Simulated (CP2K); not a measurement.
Runs of CP2K 2026.2 on ZnSe (Stilleite). All rows change the cell; the cell of one of them follows. The structure is trigonal, space group R3m (No. 160). The conventional cell has a = 4.008 Å, b = 4.008 Å, c = 9.620 Å, α = 90.00°, β = 90.00°, γ = 120.00°. Se (site symmetry 3m) has 4 Zn at 2.41 to 2.45 Å as nearest neighbours. Around Zn (site symmetry 3m) lie 4 Se at 2.41 to 2.45 Å. 

```tsv
cell	gap on the mesh (eV)	pressure (GPa)	largest force (eV/Å)
strain_c = -0.02	(c)	4.3	0.17
strain_c = 0	1.26	2.7	-
strain_c = -0.04	1.33	6.0	0.42
strain_c = 0.06	0.96	-0.5	(b)
strain_c = 0.02	1.16	1.5	0.11
strain_c = 0.04	1.06	(a)	0.18
```

Alike in all rows: task atomic charges; level PBE; potentials or basis POTENTIAL_UZH Se GTH-PBE-q6, Zn GTH-PBE-q12; TZVP-MOLOPT-PBE-GTH basis; no spin polarisation; k mesh 8 × 8 × 8; smearing fermi-dirac 0.05 eV.

Problem. Estimate the missing entries.

Solution. (a) 0.4; (b) 0.20; (c) 1.30.

Caveats: the basis of atomic orbitals isn't converged, which shifts pressures, moduli and gaps.

A k mesh can miss the band edges, and the runs leave out spin-orbit coupling on Se.

Run times: 6 timed runs behind this (inputs of 2 atoms) took 60 to 67 s of wall time each (median 62 s), on one thread of Arm Neoverse V1. Launch command: `OMP_NUM_THREADS=1 cp2k.psmp -i znse_charges.inp -o znse_charges.out`. The hosts were shared with other jobs, which can slow a run.
